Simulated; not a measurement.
Input and output for CdAu: DFT, PBEsol, all-electron LAPW, scalar-relativistic.

The base volume is that of a database entry, so it needn't be at zero pressure; the structure needn't be the stable phase, at rest or compressed.

Command: `dft run input.yaml --threads 1 --pin off --max-ram 2048MiB --backend cpu --events-out ev --progress --plain --runs-dir out` It took 34 s on 1 thread of Intel(R) Xeon(R) Platinum 8259CL CPU @ 2.50GHz (Skylake/Cascade Lake), with other jobs on the host, peak memory 0.46 GiB.

```yaml
crystal:
  lattice:
    - [3.36095728, 0.0, 0.0]
    - [0.0, 3.36095728, 0.0]
    - [0.0, 0.0, 3.36095728]
  atoms:
    - { symbol: Cd, position: [0.0, 0.0, 0.0] }
    - { symbol: Au, position: [0.5, 0.5, 0.5] }
kpoints:
  mp_grid: { grid: [11, 11, 11] }
  band_path:
    path:
      - [0.0, 0.0, 0.0]
      - [0.0, 0.5, 0.0]
      - [0.5, 0.5, 0.0]
      - [0.0, 0.0, 0.0]
      - [0.5, 0.5, 0.5]
      - [0.0, 0.5, 0.0]
      - [0.5, 0.5, 0.5]
      - [0.5, 0.5, 0.0]
    npoints: 14
scf:
  occupations: { method: fermi_dirac, width: 0.05 }
hamiltonian:
  xc: pbesol
  pseudopotentials: { kind: all_electron, lapw: { basis_error: 0.001 } }
output:
  forces: true
  stress: true
  eigenvalues: true
  populations: true
```

Output:

```
Cd: projections on atomic orbitals take those of the free atom 1s2 2s2 2p6 3s2 3p6 3d10 4s2 4p6 4d10 5s2, of charge +0.00 (hamiltonian.pseudopotentials.projection_atoms)
Au: projections on atomic orbitals take those of the free atom 1s2 2s2 2p6 3s2 3p6 3d10 4s2 4p6 4d10 4f14 5s2 5p6 5d10 6s1, of charge +0.00 (hamiltonian.pseudopotentials.projection_atoms)
LAPW: plane waves up to 7.931 Å⁻¹, error target 1.0e-3 eV per atom; small_component_spin mean_spin; Cd in spheres of 1.447 Å, 20 of its electrons in bands, Dirac shells []; Au in spheres of 1.464 Å, 43 of its electrons in bands, Dirac shells [] (how accurate: hamiltonian.pseudopotentials.lapw.basis_error, Limitations)
Engine: dft
Pseudopotentials: kind: all_electron
Pseudopotential: Cd, LAPW, valence charge 20, lapw/all_electron/scalar/gaussian/Cd, Koelling and Harmon's equation, gaussian nucleus
Pseudopotential: Au, LAPW, valence charge 43, lapw/all_electron/scalar/gaussian/Au, Koelling and Harmon's equation, gaussian nucleus
Functional definition: PBEsol
  exchange = pbesol_x
  correlation = pbesol_c
Crystal: 2 atoms, lattice volume = 37.965 Å³
Basis set: ecut = 239.63061688974278 eV, 305 PW (Γ), exchange–correlation at level 2
Bands: 38, of which v1, the nominal top of the filled ones, is band 32 counted from 1 (31 counted from 0)
Symmetry: 48 space group operations
Space group: Pm-3m (ITA 221), of the structure as read, at distance tolerance 3.4e-5 Å
k-points: 56 of 1331
Non-local potential: Cd, projectors of the file, none
Non-local potential: Au, projectors of the file, none
Initial density: superposition of atomic densities (chi_scale 0.1, normalization cell, long waves kept (reshape's long-wave potential 0.00 eV rms))
Initial wavefunctions: plane waves of lowest kinetic energy (no species holds an atomic orbital)
Functional: x = pbesol(κ = 0.804, μ = 0.12345679012345678), c = pbesol(β = 0.046)
iter 1 solved again at ethr=1.87e-4 eV; its pass at ethr=1.00e-1 eV (dr2=1.18e-1 eV) is discarded
SCF iter   1: F=—  HF=-669248.478214 eV  |F-HF|=—  |Δ(HF+E_count)|=         —  Δρ=2.11e-2  dr2=1.18e-1  ethr=1.87e-4  ⟨swp⟩=3.0  Hψ=13808  notcnv=0
preconditioner: auto → Kerker (q_TF=auto, 2.969 Å⁻¹)  [metal: Δε(μ)=0.089 eV  Ē_g=13.930 eV  σ=0.050 eV  W_gap=0.40  n_scr=18 (ndim 8)  ℏωp=28.9 eV  f_vac=0.000  D(μ)=0.62/eV (n_scr^D=0)]
SCF iter   2: F=—  HF=-669248.173343 eV  |F-HF|=—  |Δ(HF+E_count)|=   3.05e-1  Δρ=1.10e-2  dr2=8.37e-2  ethr=1.87e-4  ⟨swp⟩=2.0  Hψ=6498  notcnv=0
SCF iter   3: F=—  HF=-669248.103944 eV  |F-HF|=—  |Δ(HF+E_count)|=   6.94e-2  Δρ=8.38e-3  dr2=3.52e-2  ethr=1.33e-4  ⟨swp⟩=2.0  Hψ=6114  notcnv=0
SCF iter   4: F=—  HF=-669248.097573 eV  |F-HF|=—  |Δ(HF+E_count)|=   6.37e-3  Δρ=4.94e-3  dr2=1.63e-2  ethr=5.58e-5  ⟨swp⟩=2.0  Hψ=6103  notcnv=0
SCF iter   5: F=—  HF=-669248.094073 eV  |F-HF|=—  |Δ(HF+E_count)|=   3.50e-3  Δρ=2.27e-3  dr2=3.50e-3  ethr=2.59e-5  ⟨swp⟩=2.0  Hψ=5949  notcnv=0
SCF iter   6: F=—  HF=-669248.094400 eV  |F-HF|=—  |Δ(HF+E_count)|=   3.28e-4  Δρ=1.02e-3  dr2=8.30e-4  ethr=5.56e-6  ⟨swp⟩=2.0  Hψ=6133  notcnv=0
iter 7 solved again at ethr=1.04e-7 eV; its pass at ethr=1.32e-6 eV (dr2=6.56e-5 eV) is discarded
SCF iter   7: F=—  HF=-669248.093878 eV  |F-HF|=—  |Δ(HF+E_count)|=   5.22e-4  Δρ=4.08e-4  dr2=6.56e-5  ethr=1.04e-7  ⟨swp⟩=2.0  Hψ=10474  notcnv=0
SCF iter   8: F=—  HF=-669248.093885 eV  |F-HF|=—  |Δ(HF+E_count)|=   6.42e-6  Δρ=1.42e-4  dr2=1.18e-5  ethr=1.04e-7  ⟨swp⟩=2.0  Hψ=6133  notcnv=0
SCF iter   9: F=—  HF=-669248.093884 eV  |F-HF|=—  |Δ(HF+E_count)|=   5.19e-7  Δρ=4.31e-5  dr2=8.76e-7  ethr=1.87e-8  ⟨swp⟩=2.0  Hψ=6133  notcnv=0
SCF iter  10: F=-669248.093884 eV  HF=-669248.093884 eV  |F-HF|=8.38e-8  |Δ(HF+E_count)|=   1.84e-8  Δρ=1.33e-5  dr2=8.98e-8  ethr=1.39e-9  ⟨swp⟩=2.0  Hψ=6133  notcnv=0
SCF 1 converged in 10 iterations: F = -669248.093884 eV  dr2 = 8.98e-8
NSCF: frozen V_eff on 99 k-points
SCF converged after 10 iterations
Free energy (F): -669248.093884 eV
Harris-Foulkes:  -669248.093884 eV  (|F-HF|=8.38e-8)
Internal energy: -669248.090260 eV  (E = F + TS)
E sigma→0 (E₀):  -669248.092072 eV
Entropy (-TS):   -0.003624 eV (-1.812 meV/atom)
Fermi energy:    20.081284 eV
--- Per-component energies (eV) ---
  E_band       = -4350.443643
  E_kinetic    = 748689.859829
  E_xc         = -13909.559481
  E_electrostatic = -1404028.390608  (all electrons and nuclei)
  E_smearing   = -0.003624  (= −TS)
  E_closure    = 0.000000  (closes the sum)
  E_atoms      = -669242.625780  (free atoms, spherical and without spin; not in F)
  Σ components = -669248.093884   (vs F -669248.093884, Δ=0.00e0)
  Basis errors (estimates in eV, not in F): energy 2.7e-4 per atom: plane waves 2.4e-4 (1.2e-4 summed), levels above the bands 4.8e-102, relativity 1.0e-8, radial functions 3.6e-5, core shells 1.5e-7; eigenvalues (radial functions only) 4.8e-6; not estimated: angular momenta, meshes, grids; target (lapw.basis_error) 1.0e-3; muffin-tin radii Cd 1.447 Å, Au 1.464 Å
--- Forces (eV/Å), atoms counted from 1 ---
  atom   1  Cd    -0.00000000     0.00000000    -0.00000000
  atom   2  Au    -0.00000000     0.00000000     0.00000000
  max |Σ_I F_I| component: 1.04e-29 eV/Å
--- Stress (GPa, compression-positive) ---
       -4.025710      -0.000000       0.000000
       -0.000000      -4.025710       0.000000
        0.000000       0.000000      -4.025710
  P = ⅓ Tr σ = -4.0257 GPa (-40.257 kbar)
--- Band table (eV; the first three rows and the last of 56) ---
  k-point 0: bands = ["-302.7747", "-302.7747", "-302.7747", "-302.7595", "-302.7595", "-85.6665", "-82.5001", "-58.7429", "-58.7320", "-58.7320", "-58.7320", "-58.7234", "-58.7234", "-58.7234", "-43.5853", "-43.5853", "-43.5853", "-37.0460", "-37.0460", "-37.0460", "10.6676", "10.8436", "10.8436", "11.5368", "11.5368", "11.5368", "15.3146", "15.3146", "16.5732", "16.5732", "16.5732", "24.8506", "24.8506", "24.8506", "27.9685", "31.7552", "31.7552", "35.8255"]
  k-point 1: bands = ["-302.7747", "-302.7747", "-302.7747", "-302.7595", "-302.7595", "-85.6664", "-82.5001", "-58.7429", "-58.7320", "-58.7320", "-58.7320", "-58.7234", "-58.7234", "-58.7234", "-43.5859", "-43.5853", "-43.5853", "-37.0474", "-37.0460", "-37.0460", "10.7949", "10.8627", "10.8921", "11.5278", "11.5278", "11.5473", "15.2931", "15.3502", "16.4867", "16.4867", "16.5570", "23.7858", "25.1059", "25.1059", "28.6542", "31.7079", "32.2858", "35.5998"]
  k-point 2: bands = ["-302.7747", "-302.7747", "-302.7747", "-302.7595", "-302.7595", "-85.6664", "-82.5001", "-58.7429", "-58.7320", "-58.7320", "-58.7320", "-58.7234", "-58.7234", "-58.7234", "-43.5873", "-43.5851", "-43.5851", "-37.0511", "-37.0458", "-37.0458", "10.9149", "10.9778", "11.2169", "11.5041", "11.5041", "11.5758", "15.2342", "15.4447", "16.2689", "16.2689", "16.5132", "21.9440", "25.8280", "25.8280", "29.3040", "31.5744", "33.9621", "35.1281"]
  k-point 55: bands = ["-302.7747", "-302.7747", "-302.7747", "-302.7595", "-302.7595", "-85.6656", "-82.4994", "-58.7429", "-58.7320", "-58.7320", "-58.7320", "-58.7235", "-58.7235", "-58.7235", "-43.5911", "-43.5911", "-43.5911", "-37.0603", "-37.0603", "-37.0603", "11.0648", "11.0922", "11.0922", "11.9173", "11.9173", "14.5608", "14.6302", "14.6302", "16.9489", "16.9489", "21.4345", "22.2184", "23.6843", "23.7741", "23.7741", "25.7448", "25.7448", "26.5348"]
--- Löwdin populations: 2 sites ---
  site symbol       q [e]
     0     Cd     47.1903
     1     Au     79.2003
  spilling = 0.004799 (of n_electrons = 127.000000)
```

populations.tsv:

```
# site	symbol	l	j	q
# orbitals = lowdin
# n_electrons = 127.000000
# spilling = 0.004799
# projection_atom_Cd: 1s2 2s2 2p6 3s2 3p6 3d10 4s2 4p6 4d10 5s2
# projection_atom_Au: 1s2 2s2 2p6 3s2 3p6 3d10 4s2 4p6 4d10 4f14 5s2 5p6 5d10 6s1
0	Cd	0_1S	-	2.000000
0	Cd	0_2S	-	1.999985
0	Cd	0_3S	-	1.999751
0	Cd	0_4S	-	1.996086
0	Cd	0_5S	-	1.222275
0	Cd	1_2P	-	6.000000
0	Cd	1_3P	-	5.999994
0	Cd	1_4P	-	5.999597
0	Cd	2_3D	-	9.999997
0	Cd	2_4D	-	9.972568
1	Au	0_1S	-	2.000000
1	Au	0_2S	-	1.999998
1	Au	0_3S	-	1.999975
1	Au	0_4S	-	1.999745
1	Au	0_5S	-	1.996310
1	Au	0_6S	-	1.395832
1	Au	1_2P	-	6.000000
1	Au	1_3P	-	5.999999
1	Au	1_4P	-	5.999991
1	Au	1_5P	-	5.999059
1	Au	2_3D	-	10.000000
1	Au	2_4D	-	9.999996
1	Au	2_5D	-	9.809415
1	Au	3_4F	-	13.999995
```

Next run (volume at 0.6 of the series' base cell), as changes to the input before:

```diff
   lattice:
-    - [3.36095728, 0.0, 0.0]
-    - [0.0, 3.36095728, 0.0]
-    - [0.0, 0.0, 3.36095728]
+    - [2.8347411566, 0.0, 0.0]
+    - [0.0, 2.8347411566, 0.0]
+    - [0.0, 0.0, 2.8347411566]
   atoms:
-    npoints: 14
+    npoints: 6
 scf:
```

Command: `dft run input.yaml --threads 1 --pin off --max-ram 2048MiB --backend cpu --events-out ev --progress --plain --runs-dir out` It took 33 s on 1 thread of Intel(R) Xeon(R) Platinum 8259CL CPU @ 2.50GHz (Skylake/Cascade Lake), on a shared host, peak memory 0.49 GiB.

Results part of the output:

```
SCF 1 converged in 8 iterations: F = -669242.836683 eV  dr2 = 7.81e-8
NSCF: frozen V_eff on 43 k-points
SCF converged after 8 iterations
Free energy (F): -669242.836683 eV
Harris-Foulkes:  -669242.836683 eV  (|F-HF|=5.82e-9)
Internal energy: -669242.833325 eV  (E = F + TS)
E sigma→0 (E₀):  -669242.835004 eV
Entropy (-TS):   -0.003358 eV (-1.679 meV/atom)
Fermi energy:    37.891941 eV
--- Per-component energies (eV) ---
  E_band       = -9977.156721
  E_kinetic    = 748776.150880
  E_xc         = -13924.940981
  E_electrostatic = -1404094.043223  (all electrons and nuclei)
  E_smearing   = -0.003358  (= −TS)
  E_closure    = 0.000000  (closes the sum)
  E_atoms      = -669242.625780  (free atoms, spherical and without spin; not in F)
  Σ components = -669242.836683   (vs F -669242.836683, Δ=0.00e0)
[... lines left out ...]
  atom   1  Cd    -0.00000000     0.00000000     0.00000000
  atom   2  Au    -0.00000000    -0.00000000     0.00000000
  max |Σ_I F_I| component: 9.20e-30 eV/Å
--- Stress (GPa, compression-positive) ---
      202.225051      -0.000000       0.000000
       -0.000000     202.225051      -0.000000
        0.000000      -0.000000     202.225051
  P = ⅓ Tr σ = 202.2251 GPa (2022.251 kbar)
--- Band table (eV; the first three rows and the last of 56) ---
  k-point 0: bands = ["-506.9899", "-506.9899", "-506.9899", "-354.2973", "-354.2973", "-354.2973", "-354.2910", "-354.2910", "-287.1714", "-287.1714", "-287.1714", "-287.1509", "-287.1509", "-70.3532", "-67.0532", "-43.1702", "-43.1547", "-43.1547", "-43.1547", "-43.1424", "-43.1424", "-43.1424", "-28.1862", "-28.1862", "-28.1862", "-21.8170", "-21.8170", "-21.8170", "22.3103", "23.7910", "23.7910", "26.3158", "26.3158", "26.3158", "30.3030", "30.3030", "32.9048", "32.9048", "32.9048", "42.7675", "42.7675", "42.7675", "52.6432", "52.9260", "52.9260", "52.9260", "54.1730", "54.1730"]
  k-point 1: bands = ["-506.9899", "-506.9899", "-506.9899", "-354.2973", "-354.2973", "-354.2973", "-354.2910", "-354.2910", "-287.1714", "-287.1714", "-287.1714", "-287.1509", "-287.1509", "-70.3526", "-67.0530", "-43.1702", "-43.1547", "-43.1547", "-43.1547", "-43.1425", "-43.1424", "-43.1424", "-28.1915", "-28.1850", "-28.1850", "-21.8310", "-21.8171", "-21.8171", "22.5187", "23.8710", "23.9264", "26.3074", "26.3074", "26.3640", "30.1713", "30.3691", "32.6067", "32.6067", "32.8203", "41.8393", "43.3144", "43.3144", "52.4417", "53.0664", "53.2193", "53.2193", "54.6261", "54.6343"]
  k-point 2: bands = ["-506.9899", "-506.9899", "-506.9899", "-354.2973", "-354.2973", "-354.2973", "-354.2910", "-354.2910", "-287.1714", "-287.1714", "-287.1714", "-287.1509", "-287.1509", "-70.3510", "-67.0524", "-43.1703", "-43.1547", "-43.1546", "-43.1546", "-43.1427", "-43.1423", "-43.1423", "-28.2057", "-28.1819", "-28.1819", "-21.8686", "-21.8175", "-21.8175", "23.1173", "24.1020", "24.3024", "26.2899", "26.2899", "26.4989", "29.8026", "30.5516", "31.8991", "31.8991", "32.5886", "39.8160", "44.7642", "44.7642", "51.7214", "52.6565", "54.0334", "54.0334", "55.2453", "57.0631"]
  k-point 55: bands = ["-506.9899", "-506.9899", "-506.9899", "-354.2973", "-354.2973", "-354.2973", "-354.2910", "-354.2910", "-287.1714", "-287.1714", "-287.1714", "-287.1509", "-287.1509", "-70.3344", "-67.0408", "-43.1704", "-43.1542", "-43.1542", "-43.1542", "-43.1430", "-43.1430", "-43.1430", "-28.2406", "-28.2397", "-28.2397", "-21.9603", "-21.9603", "-21.9587", "25.1377", "25.2685", "25.2685", "27.3422", "27.3422", "27.7367", "28.2881", "28.2881", "33.2488", "33.2488", "40.4533", "41.6852", "42.5610", "42.5610", "42.8800", "45.7309", "45.7309", "46.5753", "63.8990", "64.2184"]
--- Löwdin populations: 2 sites ---
  site symbol       q [e]
     0     Cd     47.1297
     1     Au     79.1299
  spilling = 0.005830 (of n_electrons = 127.000000)
```

Next run (volume at 0.55 of the series' base cell), as changes to the input before:

```diff
   lattice:
-    - [2.8347411566, 0.0, 0.0]
-    - [0.0, 2.8347411566, 0.0]
-    - [0.0, 0.0, 2.8347411566]
+    - [2.7537037891, 0.0, 0.0]
+    - [0.0, 2.7537037891, 0.0]
+    - [0.0, 0.0, 2.7537037891]
   atoms:
```

Results part of the output:

```
SCF 1 converged in 10 iterations: F = -669239.892814 eV  dr2 = 1.32e-8
NSCF: frozen V_eff on 43 k-points
SCF converged after 10 iterations
Free energy (F): -669239.892814 eV
Harris-Foulkes:  -669239.892814 eV  (|F-HF|=5.94e-9)
Internal energy: -669239.889391 eV  (E = F + TS)
E sigma→0 (E₀):  -669239.891103 eV
Entropy (-TS):   -0.003423 eV (-1.712 meV/atom)
Fermi energy:    42.043044 eV
--- Per-component energies (eV) ---
  E_band       = -9703.180523
  E_kinetic    = 748805.590839
  E_xc         = -13929.251663
  E_electrostatic = -1404116.228567  (all electrons and nuclei)
  E_smearing   = -0.003423  (= −TS)
  E_closure    = 0.000000  (closes the sum)
  E_atoms      = -669242.625780  (free atoms, spherical and without spin; not in F)
  Σ components = -669239.892814   (vs F -669239.892814, Δ=0.00e0)
[... lines left out ...]
  atom   1  Cd    -0.00000000     0.00000000    -0.00000000
  atom   2  Au    -0.00000000     0.00000000    -0.00000000
  max |Σ_I F_I| component: 2.21e-29 eV/Å
--- Stress (GPa, compression-positive) ---
      301.413708      -0.000000       0.000000
       -0.000000     301.413708       0.000000
        0.000000       0.000000     301.413708
  P = ⅓ Tr σ = 301.4137 GPa (3014.137 kbar)
--- Band table (eV; the first three rows and the last of 56) ---
  k-point 0: bands = ["-503.3838", "-503.3838", "-503.3838", "-350.7460", "-350.7460", "-350.7460", "-350.7396", "-350.7396", "-283.5691", "-283.5691", "-283.5691", "-283.5478", "-283.5478", "-66.8687", "-63.6437", "-39.5792", "-39.5627", "-39.5627", "-39.5627", "-39.5496", "-39.5496", "-39.5496", "-24.8020", "-24.8020", "-24.8020", "-18.3556", "-18.3556", "-18.3556", "25.0569", "26.4666", "26.4666", "29.5045", "29.5045", "29.5045", "33.7533", "33.7533", "36.6889", "36.6889", "36.6889", "46.8332", "46.8332", "46.8332", "56.5238", "56.5238", "56.5238", "58.1665", "59.2647", "59.2647"]
  k-point 1: bands = ["-503.3838", "-503.3838", "-503.3838", "-350.7460", "-350.7460", "-350.7460", "-350.7396", "-350.7396", "-283.5691", "-283.5691", "-283.5691", "-283.5478", "-283.5478", "-66.8676", "-63.6435", "-39.5792", "-39.5627", "-39.5627", "-39.5627", "-39.5498", "-39.5496", "-39.5496", "-24.8094", "-24.8001", "-24.8001", "-18.3760", "-18.3563", "-18.3563", "25.2846", "26.5600", "26.6269", "29.4970", "29.4970", "29.5629", "33.5883", "33.8301", "36.3272", "36.3272", "36.5826", "45.9210", "47.4587", "47.4587", "56.2618", "56.8579", "56.8579", "58.4368", "59.5513", "59.7943"]
  k-point 2: bands = ["-503.3838", "-503.3838", "-503.3838", "-350.7460", "-350.7460", "-350.7460", "-350.7396", "-350.7396", "-283.5691", "-283.5691", "-283.5691", "-283.5478", "-283.5478", "-66.8649", "-63.6429", "-39.5792", "-39.5628", "-39.5626", "-39.5626", "-39.5500", "-39.5496", "-39.5496", "-24.8293", "-24.7949", "-24.7949", "-18.4306", "-18.3579", "-18.3579", "25.9366", "26.8316", "27.0724", "29.4841", "29.4841", "29.7274", "33.1274", "34.0447", "35.4798", "35.4798", "36.2908", "43.8835", "49.0913", "49.0913", "55.7649", "57.6744", "57.8025", "57.8025", "60.0833", "62.4130"]
  k-point 55: bands = ["-503.3838", "-503.3838", "-503.3838", "-350.7460", "-350.7460", "-350.7460", "-350.7396", "-350.7396", "-283.5691", "-283.5691", "-283.5691", "-283.5478", "-283.5478", "-66.8378", "-63.6256", "-39.5795", "-39.5621", "-39.5621", "-39.5621", "-39.5505", "-39.5505", "-39.5505", "-24.8780", "-24.8763", "-24.8763", "-18.5640", "-18.5640", "-18.5611", "28.1917", "28.3600", "28.3600", "30.4434", "30.4434", "30.7319", "31.6930", "31.6930", "36.9798", "36.9798", "44.8060", "46.0379", "46.9037", "46.9037", "47.2961", "50.2584", "50.2584", "51.0993", "68.1201", "68.5813"]
--- Löwdin populations: 2 sites ---
  site symbol       q [e]
     0     Cd     47.1251
     1     Au     79.1301
  spilling = 0.005864 (of n_electrons = 127.000000)
```

Next run (volume at 0.45 of the series' base cell), as changes to the input before:

```diff
   lattice:
-    - [2.7537037891, 0.0, 0.0]
-    - [0.0, 2.7537037891, 0.0]
-    - [0.0, 0.0, 2.7537037891]
+    - [2.5755332655, 0.0, 0.0]
+    - [0.0, 2.5755332655, 0.0]
+    - [0.0, 0.0, 2.5755332655]
   atoms:
```

Results part of the output:

```
SCF 1 converged in 8 iterations: F = -669228.843912 eV  dr2 = 4.11e-8
NSCF: frozen V_eff on 43 k-points
SCF converged after 8 iterations
Free energy (F): -669228.843912 eV
Harris-Foulkes:  -669228.843912 eV  (|F-HF|=5.12e-9)
Internal energy: -669228.841309 eV  (E = F + TS)
E sigma→0 (E₀):  -669228.842610 eV
Entropy (-TS):   -0.002603 eV (-1.302 meV/atom)
Fermi energy:    53.276581 eV
--- Per-component energies (eV) ---
  E_band       = -12269.279869
  E_kinetic    = 748899.063388
  E_xc         = -13941.742792
  E_electrostatic = -1404186.161905  (all electrons and nuclei)
  E_smearing   = -0.002603  (= −TS)
  E_closure    = 0.000000  (closes the sum)
  E_atoms      = -669242.625780  (free atoms, spherical and without spin; not in F)
  Σ components = -669228.843912   (vs F -669228.843912, Δ=0.00e0)
[... lines left out ...]
  atom   1  Cd     0.00000000    -0.00000000     0.00000000
  atom   2  Au    -0.00000000    -0.00000000     0.00000000
  max |Σ_I F_I| component: 6.84e-30 eV/Å
--- Stress (GPa, compression-positive) ---
      688.150350      -0.000000       0.000000
       -0.000000     688.150350       0.000000
        0.000000       0.000000     688.150350
  P = ⅓ Tr σ = 688.1504 GPa (6881.504 kbar)
--- Band table (eV; the first three rows and the last of 56) ---
  k-point 0: bands = ["-548.4778", "-548.4778", "-548.4778", "-493.7922", "-493.7922", "-493.7922", "-341.3122", "-341.3122", "-341.3122", "-341.3068", "-341.3068", "-273.9896", "-273.9896", "-273.9896", "-273.9674", "-273.9674", "-57.7090", "-54.7040", "-30.0367", "-30.0186", "-30.0186", "-30.0186", "-30.0038", "-30.0038", "-30.0038", "-15.9706", "-15.9706", "-15.9706", "-9.2152", "-9.2152", "-9.2152", "32.5646", "33.2974", "33.2974", "37.7847", "37.7847", "37.7847", "42.8858", "42.8858", "46.7963", "46.7963", "46.7963", "57.6535", "57.6535", "57.6535", "65.7317", "65.7317", "65.7317", "72.6208", "72.7362", "72.7362"]
  k-point 1: bands = ["-548.4778", "-548.4778", "-548.4778", "-493.7922", "-493.7922", "-493.7922", "-341.3122", "-341.3122", "-341.3122", "-341.3068", "-341.3068", "-273.9896", "-273.9896", "-273.9896", "-273.9674", "-273.9674", "-57.7052", "-54.7046", "-30.0367", "-30.0187", "-30.0185", "-30.0185", "-30.0041", "-30.0037", "-30.0037", "-15.9856", "-15.9647", "-15.9647", "-9.2622", "-9.2192", "-9.2192", "32.8486", "33.4237", "33.5327", "37.7797", "37.7797", "37.8706", "42.6184", "42.9976", "46.2457", "46.2457", "46.6218", "56.7732", "58.5030", "58.5030", "65.7864", "66.1708", "66.1708", "72.0986", "72.8635", "73.7980"]
  k-point 2: bands = ["-548.4778", "-548.4778", "-548.4778", "-493.7922", "-493.7922", "-493.7922", "-341.3122", "-341.3122", "-341.3122", "-341.3068", "-341.3068", "-273.9896", "-273.9896", "-273.9896", "-273.9674", "-273.9674", "-57.6949", "-54.7062", "-30.0368", "-30.0187", "-30.0183", "-30.0183", "-30.0048", "-30.0035", "-30.0035", "-16.0258", "-15.9489", "-15.9489", "-9.3874", "-9.2300", "-9.2300", "33.6506", "33.7952", "34.1916", "37.7816", "37.7816", "38.1160", "41.8812", "43.3184", "44.9980", "44.9980", "46.1440", "54.7151", "60.6325", "60.6325", "65.9301", "67.4423", "67.4423", "70.5600", "73.1483", "76.0464"]
  k-point 55: bands = ["-548.4778", "-548.4778", "-548.4778", "-493.7922", "-493.7922", "-493.7922", "-341.3122", "-341.3122", "-341.3122", "-341.3068", "-341.3068", "-273.9896", "-273.9896", "-273.9896", "-273.9674", "-273.9674", "-57.6104", "-54.6694", "-30.0374", "-30.0167", "-30.0167", "-30.0167", "-30.0059", "-30.0059", "-30.0059", "-16.1260", "-16.1197", "-16.1197", "-9.6999", "-9.6999", "-9.6888", "36.1899", "36.4937", "36.4937", "38.4510", "38.4510", "38.7551", "40.9081", "40.9081", "46.8879", "46.8879", "56.3865", "57.5146", "58.4794", "58.4794", "59.0424", "62.1495", "62.1495", "62.9786", "78.8965", "79.7479"]
--- Löwdin populations: 2 sites ---
  site symbol       q [e]
     0     Cd     47.1112
     1     Au     79.1346
  spilling = 0.005939 (of n_electrons = 127.000000)
```

Spin–orbit coupling is left out, which matters for the heavy atoms.
